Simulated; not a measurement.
## Two runs on Cu

Structure from Materials Project entry mp-998890 (possibly hypothetical), not relaxed further.

First run: DFT, r2SCAN, all-electron LAPW, scalar-relativistic.

Command: `dft run input.yaml --threads 1 --pin off --max-ram 2048MiB --backend cpu --events-out ev --progress --plain --runs-dir out` The run took 52 s on 1 thread of AMD EPYC 7R43 64-Core Processor (Zen 3), on a shared host, peak memory 0.61 GiB.

```yaml
crystal:
  lattice:
    - [-1.44279332, 1.44279332, 1.37608145]
    - [1.44279332, -1.44279332, 1.37608145]
    - [1.44279332, 1.44279332, -1.37608145]
  atoms:
    - { symbol: Cu, position: [0.0, 0.0, 0.0] }
kpoints:
  mp_grid: { grid: [18, 18, 18] }
  band_path:
    path:
      - [0.0, 0.0, 0.0]
      - [0.0, 0.0, 0.5]
      - [-0.5, 0.5, 0.5]
      - [0.0, 0.0, 0.0]
      - [0.4774154906, 0.4774154906, -0.4774154906]
      - [-0.4774154906, 0.5225845094, 0.4774154906]
      - [-0.5, 0.5, 0.5]
      - [0.0, 0.0, 0.5]
      - [0.25, 0.25, 0.25]
    npoints: 14
scf:
  occupations: { method: fermi_dirac, width: 0.05 }
hamiltonian:
  xc: r2scan
  pseudopotentials: { kind: all_electron, lapw: { basis_error: 0.001 } }
output:
  forces: true
  stress: true
  eigenvalues: true
  populations: true
  dos: { projected: true, de: 0.2, e_range: [-14, 8] }
```

Result: converged; pressure 0.20 GPa; 7 SCF iterations.

The input is then changed:

```diff
@@ -7,5 +7,5 @@
     - { symbol: Cu, position: [0.0, 0.0, 0.0] }
 kpoints:
-  mp_grid: { grid: [18, 18, 18] }
+  mp_grid: { grid: [18, 18, 18], shift: [0.5, 0.5, 0.5] }
   band_path:
     path:
@@ -22,4 +22,5 @@
 scf:
   occupations: { method: fermi_dirac, width: 0.05 }
+  convergence: { dr2_threshold: 1.0e-05 }
 hamiltonian:
   xc: r2scan
@@ -30,4 +31,3 @@
   eigenvalues: true
   populations: true
-  dos: { projected: true, de: 0.2, e_range: [-14, 8] }
```

(1) Predict the outcome of the changed run.

Answers

(1) It converged; energy at zero smearing -6.5 meV/atom from the first run; pressure 0.31 GPa; 6 SCF iterations.
